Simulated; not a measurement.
A relaxation computed with an electronic-structure code, from input to last step.

```yaml
crystal:
  lattice:
    - [4.9418641766, 0.0, 0.0]
    - [0.0, 4.9418641766, 0.0]
    - [0.0, 0.0, 5.4465651989]
  atoms:
    - { symbol: Cs, position: [0.0, 0.0, 0.0] }
    - { symbol: Cd, position: [0.5, 0.5, 0.5] }
    - { symbol: Cl, position: [0.0, 0.5, 0.5] }
    - { symbol: Cl, position: [0.5, 0.0, 0.5] }
    - { symbol: Cl, position: [0.5, 0.5, 0.0] }
basis:
  ecutwfc: 500
kpoints:
  mp_grid: { grid: [6, 6, 6] }
hamiltonian:
  xc: r2scan
scf:
  occupations: { method: gaussian, width: 0.02 }
output:
  forces: true
  stress: true
  eigenvalues: true
relax:
  adjacent_minimum: "off"
  f_tol: 0.008
  max_steps: 40
  cell: { stress_tol: 0.015, fix: [a, b, gamma] }
```

```bash
dft run input.yaml --threads 1 --pin off --max-ram 2560MiB --backend cpu --events-out ev --progress --plain --runs-dir out
```

Computed with DFT r2SCAN, scalar-relativistic, plane waves, PAW.

Of 5 frames 4 are shown, positions in Å and forces in eV/Å; the SCF threshold varies from step to step. Steps run on the plane waves of an earlier cell, with a Pulay correction in the pressure. The basis is chosen afresh for the last frame, the zero of the energies, and at times for earlier ones too; energy and pressure can step there, also at an unchanged geometry. Where two frames share a geometry here, they differ by under 2 meV/atom and 0.3 GPa.

```xyz
5
Lattice="4.9419 0.0000 0.0000 0.0000 4.9419 0.0000 0.0000 0.0000 5.4466" Properties=species:S:1:pos:R:3:forces:R:3 pbc="T T T" step=1 free_energy_over_end_meV_per_atom=0.63 pressure_GPa=4.63
Cs    0.0000    0.0000    0.0000    0.0000    0.0000    0.0000
Cd    2.4709    2.4709    2.7233    0.0000    0.0000    0.0000
Cl    0.0000    2.4709    2.7233    0.0000    0.0000    0.0000
Cl    2.4709    0.0000    2.7233    0.0000    0.0000    0.0000
Cl    2.4709    2.4709    0.0000    0.0000    0.0000    0.0000
5
Lattice="4.9419 0.0000 0.0000 0.0000 4.9419 0.0000 0.0000 0.0000 5.4780" Properties=species:S:1:pos:R:3:forces:R:3 pbc="T T T" step=2 free_energy_over_end_meV_per_atom=0.18 pressure_GPa=4.40
Cs    0.0000    0.0000    0.0000    0.0000    0.0000    0.0000
Cd    2.4709    2.4709    2.7390    0.0000    0.0000    0.0000
Cl    0.0000    2.4709    2.7390    0.0000    0.0000    0.0000
Cl    2.4709    0.0000    2.7390    0.0000    0.0000    0.0000
Cl    2.4709    2.4709    0.0000    0.0000    0.0000    0.0000
5
Lattice="4.9419 0.0000 0.0000 0.0000 4.9419 0.0000 0.0000 0.0000 5.5070" Properties=species:S:1:pos:R:3:forces:R:3 pbc="T T T" step=3 free_energy_over_end_meV_per_atom=0.05 pressure_GPa=4.19
Cs    0.0000    0.0000    0.0000    0.0000    0.0000    0.0000
Cd    2.4709    2.4709    2.7535    0.0000    0.0000    0.0000
Cl    0.0000    2.4709    2.7535    0.0000    0.0000    0.0000
Cl    2.4709    0.0000    2.7535    0.0000    0.0000    0.0000
Cl    2.4709    2.4709    0.0000    0.0000    0.0000    0.0000
5
Lattice="4.9419 0.0000 0.0000 0.0000 4.9419 0.0000 0.0000 0.0000 5.5089" Properties=species:S:1:pos:R:3:forces:R:3 pbc="T T T" step=5 free_energy_over_end_meV_per_atom=0.00 pressure_GPa=4.18
Cs    0.0000    0.0000    0.0000    0.0000    0.0000    0.0000
Cd    2.4709    2.4709    2.7544    0.0000    0.0000    0.0000
Cl    0.0000    2.4709    2.7544    0.0000    0.0000    0.0000
Cl    2.4709    0.0000    2.7544    0.0000    0.0000    0.0000
Cl    2.4709    2.4709    0.0000    0.0000    0.0000    0.0000
```

Time: 88 s on 1 thread of Intel(R) Xeon(R) Platinum 8259CL CPU @ 2.50GHz (Skylake/Cascade Lake), on a shared host, peak memory 0.86 GiB.